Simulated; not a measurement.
A calculation with the unnamed code. Plane-wave DFT: natural occupations of the f shells on orthogonalised atomic orbitals at the end of the run, rising, by spin; atoms or cell relaxed as the task says.

```
cell
1.0
     5.1159    0.0000    0.0000
    -2.5579    4.4305    0.0000
     0.0000    0.0000    7.0622
Gd Fe B
2 8 2
Direct
  0.0000 0.0000 0.0000
  0.0000 0.0000 0.5000
  0.3333 0.6667 0.0000
  0.6667 0.3333 0.0000
  0.5000 0.0000 0.7148
  0.0000 0.5000 0.7148
  0.5000 0.5000 0.7148
  0.5000 0.0000 0.2852
  0.0000 0.5000 0.2852
  0.5000 0.5000 0.2852
  0.3333 0.6667 0.5000
  0.6667 0.3333 0.5000
```

Starting moments (μB): Gd number 1 7.47, Gd number 2 7.47, Fe number 1 2.76, Fe number 2 2.76, Fe number 3 2.07, Fe number 4 2.07, Fe number 5 2.07, Fe number 6 2.07, Fe number 7 2.07, Fe number 8 2.07, B number 1 -0.15, B number 2 -0.15; others 0.

- cell charge: 0 e
- spin: collinear
- scf start: atoms
- lower state search: off
- functional: PBE
- wave cutoff: 420 eV
- k mesh: 9, 9, 6
- k shift: 0, 0, 0 mesh steps
- gaussian smearing: 0.05 eV
- task: relax cell and atoms

Problem. How are the f shells occupied at the end?

Solution. 

```csv
shell atom,shell element,shell spin,shell occupation 1 (e),shell occupation 2 (e),shell occupation 3 (e),shell occupation 4 (e),shell occupation 5 (e),shell occupation 6 (e),shell occupation 7 (e)
1,Gd,up,1,1,1,1,1,1,1
1,Gd,down,0.01,0.02,0.02,0.02,0.02,0.02,0.03
2,Gd,up,1,1,1,1,1,1,1
2,Gd,down,0.01,0.01,0.02,0.02,0.02,0.03,0.03
```

Caveats: Gd without a U keeps its half-filled shell, but its 4f levels lie too near the Fermi level; occupations loosely converged; open f or d shells may hold a state above the lowest.

Cost: the PBE cell relaxation behind this (12 atoms in its input) took 2.1 min (wall time) on 8 threads of Arm Neoverse V1, with a peak memory of 1.9 GiB. Command: `dft run input.yaml --threads 8 --pin off --max-ram 14336MiB --backend cpu --events-out ev --progress --plain --runs-dir out`. The host was shared with other jobs. The program was a development build.
